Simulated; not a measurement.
Set up this calculation, as the native input.

```
Task                                : band structure
Functional                          : PBE
Potentials or basis                 : built-in PAW
Cutoff                              : 420 eV (not typed: the program's choice for these potentials)
k mesh                              : 10 × 10 × 5
Occupations                         : fermi-dirac, width 0.05 eV
Spin                                : no spin polarisation
Path                                : [["G", "Y", "F", "L", "I"], ["I1", "Z", "F1"], ["Y", "X1"], ["X", "G", "N"], ["M", "G"]]
Points for each segment of the path : 14
```

CuO (Tenorite):

```
CELL_PARAMETERS angstrom
2.34185 -1.71130 0.00000
2.34185 1.71130 0.00000
-0.85003 0.00000 5.05787
ATOMIC_POSITIONS crystal
Cu 0.50000 0.00000 0.50000
Cu 0.00000 0.50000 0.00000
O 0.41840 0.58160 0.75000
O 0.58160 0.41840 0.25000
```

One way to write it, as run:

input.yaml

```yaml
crystal:
  lattice:
    - [2.34185, -1.7113, 0.0]
    - [2.34185, 1.7113, 0.0]
    - [-0.8500274268, 0.0, 5.0578693947]
  atoms:
    - { symbol: Cu, position: [0.5, 0.0, 0.5] }
    - { symbol: Cu, position: [0.0, 0.5, 0.0] }
    - { symbol: O, position: [0.4184, 0.5816, 0.75] }
    - { symbol: O, position: [0.5816, 0.4184, 0.25] }
hamiltonian:
  xc: pbe
  pseudopotentials: { kind: paw }
kpoints:
  mp_grid: { grid: [10, 10, 5] }
  band_path:
    path:
      - [[0.0, 0.0, 0.0], [-0.5, -0.5, 0.0], [-0.5247847702, -0.5247847702, 0.3275098836], [-0.5, -0.5, 0.5], [-0.6335075857, -0.3664924143, 0.5]]
      - [[-0.3664924143, 0.3664924143, 0.5], [0.0, 0.0, 0.5], [-0.4752152298, -0.4752152298, 0.6724901164]]
      - [[-0.5, -0.5, 0.0], [-0.612731633, -0.387268367, 0.0]]
      - [[-0.387268367, 0.387268367, 0.0], [0.0, 0.0, 0.0], [-0.5, 0.0, 0.0]]
      - [[-0.5, 0.0, 0.5], [0.0, 0.0, 0.0]]
    npoints: 14
scf:
  occupations: { method: fermi_dirac, width: 0.05 }
  n_extra_bands: 10
output:
  forces: true
  stress: true
  eigenvalues: true
  fatbands: false
  write_density: true
  write_potential: true
  elf: true
  volumetric_format: npy
```

Potentials or basis: built-in PAW.

Launch:

```sh
$ dft run input.yaml --threads 2 --pin off --max-ram 5632MiB --backend cpu --events-out ev --progress --plain --runs-dir out
```

Results of the run:

* Pressure: 5.7 GPa
* Largest force: 0.263 eV/Å
* Band gap on the k mesh: none (metal or under the smearing width)

Caveat: the pressure holds a Pulay correction of +0.7 GPa for the finite cutoff; the run has no spin polarisation; semilocal functionals often make such compounds metallic where correlation or magnetic order opens a gap, which also shifts bond lengths.

Wall time 31 s on 2 threads of Intel(R) Xeon(R) Processor @ 2.50GHz (Skylake/Cascade Lake) (shared host), peak memory 0.47 GiB.
